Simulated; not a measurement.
## Relaxation of Li31AgO16

Level of theory: DFT PBE, scalar-relativistic, plane waves, PAW. Run with 420 eV cutoff, 2×2×2 k-mesh, shifted by half a step, Gaussian smearing of 0.01 eV, collinear spin.

What was changed: Ag on a Li site (Wyckoff letter c), charge +1, atoms relaxed at the host's cell.

In a supercell of 48 atoms the defect feels its periodic images, and the cell reads as a metal on the mesh, so a level in the gap can't be told from a carrier in the bands.

Command:

```bash
dft run input.yaml --threads 4 --pin off --max-ram 6144MiB --backend cpu --events-out ev --progress --plain --runs-dir out
```

Input:

```yaml
crystal:
  lattice:
    - [4.626203515, 4.626203515, -4.626203515]
    - [-4.626203515, -4.626203515, -4.626203515]
    - [-4.626203515, 4.626203515, 4.626203515]
  atoms:
    - { symbol: Ag, position: [0.25, 0.0, 0.0], spin: 0.091 }
    - { symbol: Li, position: [0.4960279172, 0.7415970555, 0.0] }
    - { symbol: Li, position: [0.75, 0.5, 0.0] }
    - { symbol: Li, position: [0.75, 0.0, 0.5] }
    - { symbol: Li, position: [-0.0084029445, 0.0, 0.2460279172] }
    - { symbol: Li, position: [0.25, 0.7415970555, 0.2460279172] }
    - { symbol: Li, position: [0.5084029445, 0.5044308617, 0.2584029445] }
    - { symbol: Li, position: [0.7544308617, 0.2584029445, 0.2584029445] }
    - { symbol: Li, position: [-0.0084029445, 0.2460279172, 0.0] }
    - { symbol: Li, position: [0.4960279172, 0.0, 0.7415970555] }
    - { symbol: Li, position: [0.7455691383, 0.7539720828, 0.7539720828] }
    - { symbol: Li, position: [0.0039720828, 0.7539720828, 0.4955691383] }
    - { symbol: Li, position: [0.25, 0.5, 0.5] }
    - { symbol: Li, position: [0.5084029445, 0.2584029445, 0.5044308617] }
    - { symbol: Li, position: [0.0039720828, 0.4955691383, 0.7539720828] }
    - { symbol: Li, position: [0.25, 0.2460279172, 0.7415970555] }
    - { symbol: Li, position: [0.25, 0.4837534812, 0.0] }
    - { symbol: Li, position: [0.5103175129, 0.2603175129, 0.0], spin: 0.091 }
    - { symbol: Li, position: [0.7337534812, 0.0, 0.0] }
    - { symbol: Li, position: [0.7662465188, 0.5162465188, 0.5162465188] }
    - { symbol: Li, position: [0.0, 0.5, 0.25] }
    - { symbol: Li, position: [0.25, 0.2603175129, 0.2603175129], spin: 0.091 }
    - { symbol: Li, position: [0.5103175129, 0.0, 0.2603175129], spin: 0.091 }
    - { symbol: Li, position: [0.75, 0.75, 0.25] }
    - { symbol: Li, position: [-0.0103175129, 0.7396824871, 0.0], spin: 0.091 }
    - { symbol: Li, position: [0.5, 0.5, 0.75] }
    - { symbol: Li, position: [0.75, 0.25, 0.75] }
    - { symbol: Li, position: [0.0, 0.25, 0.5] }
    - { symbol: Li, position: [0.25, 0.0, 0.4837534812] }
    - { symbol: Li, position: [0.5, 0.75, 0.5] }
    - { symbol: Li, position: [-0.0103175129, 0.0, 0.7396824871], spin: 0.091 }
    - { symbol: Li, position: [0.25, 0.7396824871, 0.7396824871], spin: 0.091 }
    - { symbol: O, position: [0.25, 0.0, 0.7198063103], spin: 0.091 }
    - { symbol: O, position: [0.4954501259, 0.7477202314, 0.7477202314] }
    - { symbol: O, position: [0.7522701056, 0.5022701056, 0.7545498741] }
    - { symbol: O, position: [0.7477298944, 0.0, 0.2522797686] }
    - { symbol: O, position: [-0.0301936897, 1.0, 0.0], spin: 0.091 }
    - { symbol: O, position: [0.25, 0.7198063103, 0.0], spin: 0.091 }
    - { symbol: O, position: [0.5022797686, 0.4977298944, 0.0] }
    - { symbol: O, position: [0.7477298944, 0.2522797686, 0.0] }
    - { symbol: O, position: [-0.0022797686, 0.2454501259, 0.7477202314] }
    - { symbol: O, position: [0.5022797686, 0.0, 0.4977298944] }
    - { symbol: O, position: [0.7522701056, 0.7545498741, 0.5022701056] }
    - { symbol: O, position: [-0.0022797686, 0.7477202314, 0.2454501259] }
    - { symbol: O, position: [0.25, 0.4977298944, 0.2522797686] }
    - { symbol: O, position: [0.5301936897, 0.2801936897, 0.2801936897], spin: 0.091 }
    - { symbol: O, position: [0.0045498741, 0.5022701056, 0.5022701056] }
    - { symbol: O, position: [0.25, 0.2522797686, 0.4977298944] }
  host:
    lattice:
      - [0.0, 2.3131017575, 2.3131017575]
      - [2.3131017575, 0.0, 2.3131017575]
      - [2.3131017575, 2.3131017575, 0.0]
    atoms:
      - { symbol: Li, position: [0.75, 0.75, 0.75] }
      - { symbol: Li, position: [0.25, 0.25, 0.25] }
      - { symbol: O, position: [0.0, 0.0, 0.0] }
total_charge: 1
basis:
  ecutwfc: 420
  xc_grid: 2
kpoints:
  mp_grid: { grid: [2, 2, 2], shift: [0.5, 0.5, 0.5] }
hamiltonian:
  xc: pbe
scf:
  occupations: { method: gaussian, width: 0.01 }
output:
  forces: true
  stress: false
  eigenvalues: true
  populations: true
  charged_corrections:
    defect_position: [0.25, 0.0, 0.0]
    epsilon: [[7.8368, 0.0, 0.0], [0.0, 7.8368, 0.0], [0.0, 0.0, 7.8368]]
  write_density: true
  write_potential: true
  elf: true
  volumetric_format: npy
magnetization:
  spin_polarized: true
relax:
  adjacent_minimum: "off"
  f_tol: 0.025
  max_steps: 45
```

F is the free energy.

Steps:

```csv
step,F − F(1) (eV),largest force component (eV/Å)
1,0.0000,0.385
2,-0.0818,0.201
3,-0.1240,0.028
4,-0.1247,0.006
```

Relaxed structure:

```yaml
crystal:
  lattice:
    - [4.62620, 4.62620, -4.62620]
    - [-4.62620, -4.62620, -4.62620]
    - [-4.62620, 4.62620, 4.62620]
  atoms:
    - { symbol: Ag, position: [0.25000, 0.00000, 0.00000] }
    - { symbol: Li, position: [0.49952, 0.74326, 0.00000] }
    - { symbol: Li, position: [0.75000, 0.50000, 0.00000] }
    - { symbol: Li, position: [0.75000, 0.00000, 0.50000] }
    - { symbol: Li, position: [0.99326, 0.00000, 0.24952] }
    - { symbol: Li, position: [0.25000, 0.74326, 0.24952] }
    - { symbol: Li, position: [0.50674, 0.50626, 0.25674] }
    - { symbol: Li, position: [0.75626, 0.25674, 0.25674] }
    - { symbol: Li, position: [0.99326, 0.24952, 0.00000] }
    - { symbol: Li, position: [0.49952, 0.00000, 0.74326] }
    - { symbol: Li, position: [0.74374, 0.75048, 0.75048] }
    - { symbol: Li, position: [0.00048, 0.75048, 0.49374] }
    - { symbol: Li, position: [0.25000, 0.50000, 0.50000] }
    - { symbol: Li, position: [0.50674, 0.25674, 0.50626] }
    - { symbol: Li, position: [0.00048, 0.49374, 0.75048] }
    - { symbol: Li, position: [0.25000, 0.24952, 0.74326] }
    - { symbol: Li, position: [0.25000, 0.48485, 0.00000] }
    - { symbol: Li, position: [0.51377, 0.26377, 0.00000] }
    - { symbol: Li, position: [0.73485, 0.00000, 0.00000] }
    - { symbol: Li, position: [0.76515, 0.51515, 0.51515] }
    - { symbol: Li, position: [0.00000, 0.50000, 0.25000] }
    - { symbol: Li, position: [0.25000, 0.26377, 0.26377] }
    - { symbol: Li, position: [0.51377, 0.00000, 0.26377] }
    - { symbol: Li, position: [0.75000, 0.75000, 0.25000] }
    - { symbol: Li, position: [0.98623, 0.73623, 0.00000] }
    - { symbol: Li, position: [0.50000, 0.50000, 0.75000] }
    - { symbol: Li, position: [0.75000, 0.25000, 0.75000] }
    - { symbol: Li, position: [0.00000, 0.25000, 0.50000] }
    - { symbol: Li, position: [0.25000, 0.00000, 0.48485] }
    - { symbol: Li, position: [0.50000, 0.75000, 0.50000] }
    - { symbol: Li, position: [0.98623, 0.00000, 0.73623] }
    - { symbol: Li, position: [0.25000, 0.73623, 0.73623] }
    - { symbol: O, position: [0.25000, 0.00000, 0.72658] }
    - { symbol: O, position: [0.49697, 0.74871, 0.74871] }
    - { symbol: O, position: [0.75174, 0.50174, 0.75303] }
    - { symbol: O, position: [0.74826, 0.00000, 0.25129] }
    - { symbol: O, position: [0.97658, 0.00000, 0.00000] }
    - { symbol: O, position: [0.25000, 0.72658, 0.00000] }
    - { symbol: O, position: [0.50129, 0.49826, 0.00000] }
    - { symbol: O, position: [0.74826, 0.25129, 0.00000] }
    - { symbol: O, position: [0.99871, 0.24697, 0.74871] }
    - { symbol: O, position: [0.50129, 0.00000, 0.49826] }
    - { symbol: O, position: [0.75174, 0.75303, 0.50174] }
    - { symbol: O, position: [0.99871, 0.74871, 0.24697] }
    - { symbol: O, position: [0.25000, 0.49826, 0.25129] }
    - { symbol: O, position: [0.52342, 0.27342, 0.27342] }
    - { symbol: O, position: [0.00303, 0.50174, 0.50174] }
    - { symbol: O, position: [0.25000, 0.25129, 0.49826] }
```

The run converged. It took 79 s on 4 threads of Arm Neoverse V1, on a shared host, peak memory 1.4 GiB.

The relaxation kept the symmetry at the defect while a level is partly filled, so a distortion that splits the level (Jahn–Teller) was held off and may lie lower. The cell is also small for a charged defect.